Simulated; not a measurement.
**Varying the input for Os**

The reference input for the program (plane-wave DFT with PAW):

```yaml
crystal:
  lattice:
    - [0.0, 1.9220413878, 1.9220413878]
    - [1.9220413878, 0.0, 1.9220413878]
    - [1.9220413878, 1.9220413878, 0.0]
  atoms:
    - { symbol: Os, position: [0.0, 0.0, 0.0] }
basis:
  ecutwfc: 420
kpoints:
  mp_grid: { grid: [10, 10, 10] }
hamiltonian:
  xc: pbe
scf:
  occupations: { method: gaussian, width: 0.1 }
output:
  forces: true
  stress: true
  eigenvalues: true
```

Command:

```bash
dft run input.yaml --threads 1 --pin off --max-ram 1331MiB --backend cpu --events-out ev --progress --plain --runs-dir out
```

The run converges in 6 SCF iterations on 47 irreducible k-points: pressure 4.27 GPa, no gap.

The inputs are trials, many of them unsound on purpose. Their numbers show the effect of the settings and aren't properties of the material. Each trial's input is given as a difference from the reference's; energies are extrapolated to zero smearing where there is one, and pressure is positive in compression.

Question: Trial 1:

```diff
 crystal:
+  symmetry: { detect: false }
 kpoints:
-  mp_grid: { grid: [10, 10, 10] }
+  mp_grid: { grid: [4, 4, 4] }
+  band_path: { path: [[0, 0, 0], [0.5, 0, 0], [0.5, 0.5, 0.5]], npoints: 4 }
 hamiltonian:
-  xc: pbe
+  xc: blyp
 scf:
-  occupations: { method: gaussian, width: 0.1 }
+  occupations: { method: fermi_dirac, width: "0.02 Ry" }
+  mixing: { algorithm: broyden }
+  max_iter: 65
```

What does the program give?

Answer: The run converges in 6 SCF iterations on 36 irreducible k-points: pressure 21.43 GPa, no gap.

Question: Trial 2 (volume scaled):

```diff
 crystal:
   lattice:
-    - [0.0, 1.9220413878, 1.9220413878]
-    - [1.9220413878, 0.0, 1.9220413878]
-    - [1.9220413878, 1.9220413878, 0.0]
+    - [0.0, 1.9960377139, 1.9960377139]
+    - [1.9960377139, 0.0, 1.9960377139]
+    - [1.9960377139, 1.9960377139, 0.0]
-basis:
-  ecutwfc: 420
+basis: {}
 kpoints:
-  mp_grid: { grid: [10, 10, 10] }
+  mp_grid: { kspacing: 1.2 }
 hamiltonian:
-  xc: pbe
+  xc: revpbe
 scf:
+  lower_state_search: "off"
+  mixing: { beta: 0.03 }
+  initial_density: { chi_scale: 0, normalization: atom }
+  max_iter: 58
+magnetization:
+  spin_polarized: true
```

What does the program give?

Answer: The run converges in 10 SCF iterations on 4 irreducible k-points: pressure -12.17 GPa, no gap, cell moment 0.30 μB. It warns that no starting moments were given.

Question: Trial 3:

```diff
 kpoints:
-  mp_grid: { grid: [10, 10, 10] }
+  mp_grid: { kspacing: 1.2 }
 scf:
+  lower_state_search: standard
```

How does this run end?

Answer: The run converges in 6 SCF iterations on 4 irreducible k-points: energy 1.12 eV per atom above the reference, pressure 28.29 GPa, no gap.

Question: Trial 4:

```diff
 basis:
+  xc_grid: 2
 hamiltonian:
+  hubbard: { sites: [{ species: Os, l: d, u: 5.6, j: 0.69 }] }
```

How does this run end?

Answer: The run converges in 7 SCF iterations on 47 irreducible k-points: pressure 1.45 GPa, no gap. It warns that the count of filled bands differs between k-points. Under a U the state reached may not be the lowest.

Question: Trial 5 (the one atom moved, which only shifts the crystal as a whole):

```diff
 crystal:
   atoms:
-    - { symbol: Os, position: [0.0, 0.0, 0.0] }
+    - { symbol: Os, position: [0.421, 0.889, 0.343] }
 basis:
-  ecutwfc: 420
+  ecutwfc: "22 Ha"
+  ecutrho_ratio: 8
 kpoints:
-  mp_grid: { grid: [10, 10, 10] }
+  mp_grid: { grid: [4, 4, 4] }
 hamiltonian:
+  dispersion: none
 scf:
-  occupations: { method: gaussian, width: 0.1 }
+  occupations: { method: cold, width: 0.02 }
 output:
+  optics: { e_range: [0, 10], sigma: 0.2 }
```

What happens?

Answer: The run converges in 9 SCF iterations on 8 irreducible k-points: pressure 2.96 GPa, no gap. It warns that optics were asked on partly filled bands.

Question: Trial 6:

```diff
 scf:
-  occupations: { method: gaussian, width: 0.1 }
+  occupations: { method: tetrahedron_uncorrected }
```

How does this run end?

Answer: The run converges in 6 SCF iterations on 47 irreducible k-points: energy 64.0 meV per atom above the reference, pressure 5.55 GPa, no gap. It warns that the printed bands weren't solved further after the SCF.

Question: Trial 7:

```diff
 crystal:
+  symmetry: { detect: false }
 basis:
-  ecutwfc: 420
+  ecutwfc: 320
 hamiltonian:
+  dispersion: d3bj
 scf:
+  mixing: { algorithm: broyden, beta: 0.35, preconditioner: ldos }
+  initial_density: { chi_scale: 0, normalization: atom }
+  max_iter: 65
```

What happens?

Answer: The run converges in 7 SCF iterations on 504 irreducible k-points: pressure -3.80 GPa, no gap. It warns that the cutoff lies under the recommended one, 420 eV for these potentials.

Question: Trial 8:

```diff
 basis:
-  ecutwfc: 420
+  ecutwfc: "23 Ha"
 kpoints:
-  mp_grid: { grid: [10, 10, 10] }
+  mp_grid: { grid: [6, 6, 6] }
 hamiltonian:
+  dispersion: d3bjatm
 scf:
-  occupations: { method: gaussian, width: 0.1 }
+  occupations: { method: tetrahedron }
+  lower_state_search: "off"
+  mixing: { beta: 0.042, preconditioner: kerker }
+  initial_density: { chi_scale: 0, normalization: atom }
+  eigensolver: { kind: davidson }
+  max_iter: 84
```

What does the program give?

Answer: The run converges in 7 SCF iterations on 16 irreducible k-points: pressure -0.72 GPa, no gap. It warns that the printed bands weren't solved further after the SCF; that forces and stress under tetrahedra may miss the energy's slope.

Wall times: revPBE single point, 1.1 s; PBE single point (4 runs), 0.75 to 12 s each; PBE+D3(BJ)+ATM single point, 1.5 s; BLYP single point, 2.1 s; PBE+U single point, 2.9 s; PBE+D3(BJ) single point, 12 s. They ran on one thread (processor not recorded). The times give a sense of scale, and aren't a controlled comparison. The program was a development build.
